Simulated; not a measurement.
# ZnPtF6: normal modes

Aim: for ZnPtF6, relax the cell and get the zone-centre phonons.

Computed with an electronic-structure code (DFT PBEsol, scalar-relativistic, plane waves, PAW, unless a step's input says otherwise).

### Step 1. The system as given

It takes space group R-3 (No. 148, trigonal). Conventional cell: a = 4.980 Å, b = 4.980 Å, c = 13.820 Å, α = 90.00°, β = 90.00°, γ = 120.00°. Zn (site symmetry -3) has 6 F at 1.96 Å as nearest neighbours. Around Pt (site symmetry -3) lie 6 F at 1.89 Å. F (site symmetry 1) has 1 Pt at 1.89 Å and 1 Zn at 1.96 Å as nearest neighbours.

Structure file:

```
Zn Pt F
1.0
     2.49000    1.43760    4.60667
    -2.49000    1.43760    4.60667
     0.00000   -2.87520    4.60667
Zn Pt F
1 1 6
Direct
  0.50000 0.50000 0.50000
  0.00000 0.00000 0.00000
  0.23400 0.64400 0.86700
  0.86700 0.23400 0.64400
  0.64400 0.86700 0.23400
  0.76600 0.35600 0.13300
  0.13300 0.76600 0.35600
  0.35600 0.13300 0.76600
```

Source of the structure: the Crystallography Open Database.

### Step 2. Quick check of gap, pressure and forces

Input file input.yaml:

```yaml
crystal:
  lattice:
    - [2.4899985904, 1.4376013564, 4.60667]
    - [-2.4899985904, 1.4376013564, 4.60667]
    - [0.0, -2.8752027129, 4.60667]
  atoms:
    - { symbol: Zn, position: [0.5, 0.5, 0.5] }
    - { symbol: Pt, position: [0.0, 0.0, 0.0] }
    - { symbol: F, position: [0.234, 0.644, 0.867] }
    - { symbol: F, position: [0.867, 0.234, 0.644] }
    - { symbol: F, position: [0.644, 0.867, 0.234] }
    - { symbol: F, position: [0.766, 0.356, 0.133] }
    - { symbol: F, position: [0.133, 0.766, 0.356] }
    - { symbol: F, position: [0.356, 0.133, 0.766] }
basis:
  ecutwfc: 420
kpoints:
  mp_grid: { grid: [6, 6, 6] }
hamiltonian:
  xc: pbesol
scf:
  occupations: { method: gaussian, width: 0.1 }
output:
  forces: true
  stress: true
  eigenvalues: true
```

Started as:

```sh
dft run input.yaml --threads 2 --pin off --max-ram 5120MiB --backend cpu --events-out ev --progress --plain --runs-dir out
```

Standard output:

```text
Warning: RAYON_NUM_THREADS=2 ignored (pool sized by the plan → 2); use --threads N
Engine: dft, aarch64-unknown-linux-gnu
Pseudopotentials: kind: paw
Pseudopotential: Zn, paw, valence charge 12, recommended cutoff 420 eV (normal), Zn.paw
Pseudopotential: Pt, paw, valence charge 18, recommended cutoff 420 eV (normal), Pt.paw
Pseudopotential: F, paw, valence charge 7, recommended cutoff 420 eV (normal), F.paw
Functional definition: PBEsol
  exchange = pbesol_x
  correlation = pbesol_c
Crystal: 8 atoms, lattice volume = 98.941 Å³
Basis set: ecut = 420 eV, 1899 PW (Γ), exchange–correlation on 80×80×80 points (8 copies of the dense FFT grid, shifted against one another)
Bands: 44, of which v1, the nominal top of the filled ones, is band 36 counted from 1 (35 counted from 0)
Symmetry: 6 space group operations
Space group: R-3 (ITA 148), of the structure as read, at distance tolerance 4.6e-5 Å
k-points: 40 of 216
Non-local potential: Zn, projectors of the file, l = 0: 2, l = 1: 2, l = 2: 3, l = 3: 1
Non-local potential: Pt, projectors of the file, l = 0: 3, l = 1: 2, l = 2: 2, l = 3: 1
Non-local potential: F, projectors of the file, l = 0: 2, l = 1: 2, l = 2: 1
PAW form: soft (Blöchl's): semilocal exchange-correlation on the pseudo side does not see the compensation charge
PAW frozen core: Zn, regenerated for the run's functional, and the local potential with it (the file was generated under x = pbe(κ = 0.804, μ = 0.2195149727645171), c = pbe(β = 0.06672455060314922))
PAW frozen core: Pt, regenerated for the run's functional, and the local potential with it (the file was generated under x = pbe(κ = 0.804, μ = 0.2195149727645171), c = pbe(β = 0.06672455060314922))
PAW frozen core: F, regenerated for the run's functional, and the local potential with it (the file was generated under x = pbe(κ = 0.804, μ = 0.2195149727645171), c = pbe(β = 0.06672455060314922))
PAW one-centre angular grid: Zn, 590 points (default); XC on 64 Gauss nodes
PAW one-centre angular grid: Pt, 590 points (default); XC on 64 Gauss nodes
PAW one-centre angular grid: F, 110 points (default); XC on 64 Gauss nodes
Initial density: superposition of atomic densities (neutral atoms: chi_scale 0, normalization atom), corrected by the library's trained network
Initial wavefunctions: pseudopotential atomic-orbital guess
Functional: x = pbesol(κ = 0.804, μ = 0.12345679012345678), c = pbesol(β = 0.046)
SCF iter   1: F=—  HF=-20463.952730 eV  |F-HF|=—  |Δ(HF+E_count)|=         —  Δρ=1.56e-2  dr2=1.39e-1  ethr=1.77e-3  ⟨swp⟩=6.2  Hψ=7034  notcnv=0  defer=14
preconditioner: auto → Resta (q_TF=auto, 2.588 Å⁻¹)  ε∞=4.5  [insulator: Δε(μ)=2.214 eV  Ē_g=16.017 eV  σ=0.100 eV  W_gap=1.00  n_scr=26 (ndim 8)  ℏωp=29.9 eV  f_vac=0.208  D(μ)=0.00/eV (n_scr^D=0)  ε∞_Penn≈4.5]
SCF iter   2: F=—  HF=-20463.913873 eV  |F-HF|=—  |Δ(HF+E_count)|=   3.89e-2  Δρ=2.96e-3  dr2=6.44e-3  ethr=1.93e-4  ⟨swp⟩=2.0  Hψ=3209  notcnv=0  defer=128
SCF iter   3: F=—  HF=-20463.913011 eV  |F-HF|=—  |Δ(HF+E_count)|=   8.63e-4  Δρ=1.30e-3  dr2=9.01e-4  ethr=8.95e-6  ⟨swp⟩=2.3  Hψ=2602  notcnv=0  defer=88
automatic band count: iteration 3 solves 43 bands in place of 44: the levels show a gap, and the empty bands left out lie too high to hold charge; the band table lists the bands solved (type scf.n_extra_bands for more)
SCF iter   4: F=—  HF=-20463.913120 eV  |F-HF|=—  |Δ(HF+E_count)|=   1.09e-4  Δρ=4.37e-4  dr2=1.25e-4  ethr=1.25e-6  ⟨swp⟩=3.0  Hψ=2764  notcnv=0  defer=88
SCF iter   5: F=—  HF=-20463.913161 eV  |F-HF|=—  |Δ(HF+E_count)|=   4.09e-5  Δρ=2.07e-4  dr2=2.25e-5  ethr=1.74e-7  ⟨swp⟩=2.0  Hψ=2596  notcnv=0  defer=88
SCF iter   6: F=—  HF=-20463.913151 eV  |F-HF|=—  |Δ(HF+E_count)|=   9.64e-6  Δρ=4.58e-5  dr2=1.66e-6  ethr=3.13e-8  ⟨swp⟩=2.0  Hψ=2576  notcnv=0  defer=88
SCF iter   7: F=-20463.913155 eV  HF=-20463.913154 eV  |F-HF|=1.48e-7  |Δ(HF+E_count)|=   2.99e-6  Δρ=7.69e-6  dr2=8.00e-8  ethr=1.39e-10  ⟨swp⟩=7.3  Hψ=8308  notcnv=0
SCF 1 converged in 7 iterations: F = -20463.913155 eV  dr2 = 8.00e-8
SCF converged after 7 iterations
Free energy (F): -20463.913155 eV
Harris-Foulkes:  -20463.913154 eV  (|F-HF|=1.48e-7)
Internal energy: -20463.913155 eV  (E = F + TS)
E sigma→0 (E₀):  -20463.913155 eV
Fermi energy:    6.024436 eV
--- Per-component energies (eV) ---
  E_band       = -651.867291
  E_kinetic    = 2002.762334
  E_local      = -8419.854397  (includes V_loc(G=0)·N_el)
  E_nonlocal   = 1273.915930
  E_hartree    = 3271.033137
  E_xc         = -861.609200
  E_vxc        = -955.496949  (∫ρ·V_xc dr)
  E_paw        = -12277.689035  (= ΣΔE_a)
  E_vpaw       = -1095.257193  (= ΣTr[D̂ρ^β])
  E_aug_tail   = 0.011897  (compensation charges beyond the density's cutoff)
  E_ewald      = -5453.822813
  E_core_change = 1.338992  (= ΣΔE_core)
  E_smearing   = -0.000000  (= −TS)
  E_closure    = 0.000000  (closes the sum)
  Σ components = -20463.913155   (vs F -20463.913155, Δ=0.00e0)
--- Forces (eV/Å), atoms counted from 1 ---
  atom   1  Zn     0.00000000    -0.00000000    -0.00000000
  atom   2  Pt     0.00000000     0.00000000     0.00000000
  atom   3  F      0.93407432    -0.26257719    -0.36009121
  atom   4  F     -0.23963864     0.94022069    -0.36009121
  atom   5  F     -0.69443568    -0.67764349    -0.36009121
  atom   6  F     -0.93407432     0.26257719     0.36009121
  atom   7  F      0.23963864    -0.94022069     0.36009121
  atom   8  F      0.69443568     0.67764349     0.36009121
  max |Σ_I F_I| component: 3.33e-16 eV/Å
--- Stress (GPa, compression-positive) ---
       12.345870       0.000002      -0.000000
       -0.000002      12.345870       0.000000
       -0.000000       0.000000      11.154955
  P = ⅓ Tr σ = 11.9489 GPa (119.489 kbar)
--- Band table (eV; the first three rows and the last of 40) ---
  k-point 0: bands = ["-94.4111", "-48.7371", "-48.5299", "-48.5299", "-18.5347", "-17.7735", "-17.7735", "-17.5958", "-17.4383", "-17.4383", "-3.1126", "-3.0185", "-3.0185", "-1.5796", "-1.4155", "-1.4155", "-0.7416", "-0.7416", "-0.6010", "0.6702", "0.7974", "0.7974", "1.3222", "1.3222", "1.4179", "1.6632", "1.6632", "1.8277", "1.8294", "2.1131", "2.1131", "2.5710", "2.5710", "4.5595", "4.6581", "4.6581", "8.3015", "8.3015", "9.4870", "15.4489", "15.8138", "17.1573", "17.1573"]
  k-point 1: bands = ["-94.4111", "-48.7371", "-48.5299", "-48.5299", "-18.4761", "-17.7940", "-17.7839", "-17.5907", "-17.4896", "-17.4313", "-2.9846", "-2.9625", "-2.9510", "-1.5007", "-1.3853", "-1.3321", "-0.9136", "-0.8789", "-0.7955", "0.5274", "0.6048", "0.6480", "1.2608", "1.3149", "1.6154", "1.7225", "1.8647", "1.8676", "1.9543", "2.0371", "2.1323", "2.6021", "2.6478", "4.5534", "4.5965", "4.6539", "8.1556", "8.2034", "9.9258", "15.0472", "16.1138", "16.4461", "17.0341"]
  k-point 2: bands = ["-94.4111", "-48.7371", "-48.5300", "-48.5299", "-18.3251", "-17.8278", "-17.8028", "-17.6952", "-17.5190", "-17.4187", "-2.8636", "-2.7896", "-2.6102", "-1.4874", "-1.3429", "-1.2401", "-1.0948", "-1.0635", "-0.9905", "0.0916", "0.1760", "0.1954", "1.3831", "1.4567", "1.6692", "1.8487", "1.8795", "2.0109", "2.0550", "2.1345", "2.2147", "2.8182", "2.9091", "4.4158", "4.4904", "4.6707", "7.8452", "8.0140", "11.0299", "14.0431", "15.5724", "16.6256", "16.8718"]
  k-point 39: bands = ["-94.4111", "-48.7371", "-48.5299", "-48.5299", "-18.2171", "-17.9563", "-17.7972", "-17.7972", "-17.4129", "-17.4129", "-2.8548", "-2.8548", "-2.1639", "-1.7250", "-1.3812", "-1.3812", "-0.8967", "-0.7864", "-0.7864", "-0.2652", "-0.2227", "-0.2227", "1.5365", "1.5365", "1.5953", "1.7275", "1.7874", "2.1606", "2.1606", "2.1859", "2.1859", "3.0386", "3.0386", "4.5848", "4.5859", "4.5859", "7.7168", "7.7168", "11.8951", "12.2371", "16.3580", "17.7955", "17.8501"]
```

Wall time 6.1 s (2 threads of Arm Neoverse V1, shared host); peak memory 0.46 GiB.

From the probe: pressure 11.9 GPa, largest force 1.03 eV/Å, gap on this mesh 2.25 eV. 

(Continued in part 2 of 4.)
